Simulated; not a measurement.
# AsP: what changed settings do

The reference input for the program (plane-wave DFT with PAW):

```yaml
crystal:
  lattice:
    - [1.8426322155, 1.0638442056, 3.3262746275]
    - [-1.8426322155, 1.0638442056, 3.3262746275]
    - [0.0, -2.1276884113, 3.3262746275]
  atoms:
    - { symbol: P, position: [0.772523, 0.772523, 0.772523] }
    - { symbol: As, position: [0.227477, 0.227477, 0.227477] }
basis:
  ecutwfc: 420
kpoints:
  mp_grid: { grid: [6, 6, 6] }
hamiltonian:
  xc: pbe
scf:
  occupations: { method: gaussian, width: 0.1 }
output:
  forces: true
  stress: true
  eigenvalues: true
```

Command:

```bash
dft run input.yaml --threads 1 --pin off --max-ram 1331MiB --backend cpu --events-out ev --progress --plain --runs-dir out
```

The run converges in 6 SCF iterations on 32 irreducible k-points: pressure -0.31 GPa, largest force 0.151 eV/Å, no gap.

These settings were drawn at random to show what each does; none of the numbers is a converged property of the crystal. Each trial's input is given as a difference from the reference's; energies are extrapolated to zero smearing where there is one, and pressure is positive in compression. Charged cells sit in a uniform background, and their pressures hang on that convention.

Trial 1 (strained):

```diff
 crystal:
   lattice:
-    - [1.8426322155, 1.0638442056, 3.3262746275]
-    - [-1.8426322155, 1.0638442056, 3.3262746275]
-    - [0.0, -2.1276884113, 3.3262746275]
+    - [1.9191421382, 1.0819911195, 3.3113430793]
+    - [-1.8402380034, 1.0407530922, 3.2808223089]
+    - [0.0037388882, -2.1172333283, 3.2943201452]
 basis:
-  ecutwfc: 420
+  ecutwfc: 220
 kpoints:
-  mp_grid: { grid: [6, 6, 6] }
+  mp_grid: { grid: [3, 3, 3] }
 scf:
-  occupations: { method: gaussian, width: 0.1 }
+  occupations: { method: cold }
 output:
+  dos: { projected: true }
```

The run converges in 7 SCF iterations on 14 irreducible k-points: energy 1.27 eV per atom above the reference, pressure 0.44 GPa (unreliable at so low a cutoff), largest force 0.580 eV/Å (unreliable too), gap on the sampled k-points 1.22 eV (the reference is a metal, so it comes from the sampling or the changed settings). It warns that the cutoff lies under the recommended one, 420 eV for these potentials.

Trial 2:

```diff
 basis:
-  ecutwfc: 420
+  ecutwfc: 580
```

The run converges in 6 SCF iterations on 32 irreducible k-points: energy 0.57 meV per atom below the reference, pressure -0.31 GPa, largest force 0.151 eV/Å, no gap.

Trial 3:

```diff
+total_charge: 2
 output:
-  forces: true
-  stress: true
+  forces: false
+  stress: false
```

The run converges in 10 SCF iterations on 32 irreducible k-points: no gap.

Trial 4:

```diff
 kpoints:
-  mp_grid: { grid: [6, 6, 6] }
+  mp_grid: { grid: [3, 3, 3], shift: [0.5, 0.5, 0.5] }
 hamiltonian:
-  xc: pbe
+  xc: blyp
+  dispersion: none
 scf:
+  mixing: { ndim: 3, preconditioner: kerker_dos, q_tf: 0.45 }
+  max_iter: 89
```

The run converges in 7 SCF iterations on 6 irreducible k-points: pressure 6.91 GPa, largest force 0.849 eV/Å, gap on the sampled k-points 0.71 eV (the reference is a metal, so it comes from the sampling or the changed settings). Forces of BLYP on these PAW sets can be off by 10 %.

Trial 5:

```diff
 kpoints:
-  mp_grid: { grid: [6, 6, 6] }
+  mp_grid: { grid: [4, 2, 2] }
 hamiltonian:
-  xc: pbe
+  xc: lda
 scf:
-  occupations: { method: gaussian, width: 0.1 }
+  occupations: { method: tetrahedron_uncorrected }
+  eigensolver: { kind: davidson }
+  max_iter: 61
```

The run converges in 9 SCF iterations on 9 irreducible k-points: pressure 0.40 GPa, largest force 1.131 eV/Å, gap on the sampled k-points 0.07 eV (the reference is a metal, so it comes from the sampling or the changed settings). It warns that the printed bands weren't solved further after the SCF; that the mesh lowers the symmetry.

Trial 6:

```diff
 hamiltonian:
-  xc: pbe
+  xc: pw92
+  dispersion: d3bj
```

The run converges in 6 SCF iterations on 32 irreducible k-points: pressure -8.48 GPa, largest force 0.237 eV/Å, no gap. It warns that the dispersion damping is borrowed from another functional.

Trial 7 (origin moved):

```diff
 crystal:
   atoms:
-    - { symbol: P, position: [0.772523, 0.772523, 0.772523] }
-    - { symbol: As, position: [0.227477, 0.227477, 0.227477] }
+    - { symbol: P, position: [1.475523, 1.121523, 0.789523] }
+    - { symbol: As, position: [0.930477, 0.576477, 0.244477] }
 basis:
+  precision: f64
 scf:
-  occupations: { method: gaussian, width: 0.1 }
+  occupations: { method: tetrahedron, width: 0.05 }
+  max_iter: 69
```

The run converges in 7 SCF iterations on 32 irreducible k-points: energy 4.09 meV per atom above the reference, pressure 0.00 GPa, largest force 0.141 eV/Å, no gap. It warns that the printed bands weren't solved further after the SCF; that the smearing width isn't read; that forces and stress under tetrahedra may miss the energy's slope.

Trial 8:

```diff
 hamiltonian:
+  dispersion: d4
 scf:
-  occupations: { method: gaussian, width: 0.1 }
+  occupations: { method: tetrahedron_uncorrected }
```

The run converges in 7 SCF iterations on 32 irreducible k-points: pressure -3.36 GPa, largest force 0.150 eV/Å, no gap. It warns that the printed bands weren't solved further after the SCF.

Trial 9:

```diff
+total_charge: -0.1
 basis:
-  ecutwfc: 420
+  ecutwfc: "14 Ha"
+  precision: f64
 kpoints:
-  mp_grid: { grid: [6, 6, 6] }
+  mp_grid: { grid: [3, 3, 3] }
 scf:
-  occupations: { method: gaussian, width: 0.1 }
+  occupations: { method: tetrahedron_uncorrected }
```

The run converges in 7 SCF iterations on 6 irreducible k-points: pressure 1.64 GPa (with the neutralising background of the charged cell), largest force 0.606 eV/Å, no gap. It warns that the printed bands weren't solved further after the SCF; that the cutoff lies under the recommended one, 420 eV for these potentials.

Trial 10 (left-handed cell):

```diff
 crystal:
   lattice:
-    - [1.8426322155, 1.0638442056, 3.3262746275]
-    - [-1.8426322155, 1.0638442056, 3.3262746275]
-    - [0.0, -2.1276884113, 3.3262746275]
+    - [-1.8426322155, 1.0638442056, 3.3262746275]
+    - [1.8426322155, 1.0638442056, 3.3262746275]
+    - [0.0, -2.1276884113, 3.3262746275]
 basis:
-  ecutwfc: 420
+  ecutwfc: "32 Ry"
 kpoints:
-  mp_grid: { grid: [6, 6, 6] }
+  mp_grid: { grid: [3, 4, 4] }
 hamiltonian:
-  xc: pbe
+  xc: blyp
 scf:
-  occupations: { method: gaussian, width: 0.1 }
+  occupations: { method: fermi_dirac }
+  n_extra_bands: 8
+  max_iter: 60
```

The run converges in 6 SCF iterations on 17 irreducible k-points: pressure 6.00 GPa, largest force 0.270 eV/Å, no gap. It warns that the mesh lowers the symmetry.

Wall time of the runs with 2 atoms in the input: LDA single point, 3.3 s; BLYP single point (2 runs), 2.9 to 4.1 s each; PBE+D4 single point, 5.3 s; PBE single point (6 runs), 2.8 to 8.4 s each; LDA+D3(BJ) single point, 5.7 s. They ran on one thread (processor not recorded). The times give a sense of scale, and aren't a controlled comparison. The program was a development build.
